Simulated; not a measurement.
Input of a run:

Contents of input.yaml:

```yaml
crystal:
  lattice:
    - [0.0, 2.4385, 2.4385]
    - [2.4385, 0.0, 2.4385]
    - [2.4385, 2.4385, 0.0]
  atoms:
    - { symbol: "Y", position: [0.011927, -0.017781, 0.017732] }
    - { symbol: "N", position: [0.490274, 0.505099, 0.508267] }
kpoints:
  mp_grid: { grid: [9, 9, 9] }
scf:
  occupations: { method: fermi_dirac, width: 0.05 }
hamiltonian:
  xc: pbe
  pseudopotentials: { kind: all_electron, lapw: { basis_error: 0.001 } }
output:
  forces: true
  stress: true
  eigenvalues: true
  populations: true
```

Potentials or basis: all-electron LAPW, scalar-relativistic.

Launch:

```bash
$ dft run input.yaml --threads 1 --pin off --max-ram 2560MiB --backend cpu --events-out ev --progress --plain --runs-dir out
```

(1) What does it give for the Loewdin charges?

(2) What does it give for the largest force?

Answers

(1) Y +0.80; N -0.76 e.

(2) 0.163 eV/Å.

Caveat: an odd mesh through Γ misses points on the zone boundary, where band edges often lie.

Run time: a run of the PBE single point behind this (2 atoms in its input) took 62 s on one thread of Intel Xeon 6975P-C (Granite Rapids), with a peak memory of 0.65 GiB. The host was shared, and the program was a development build.
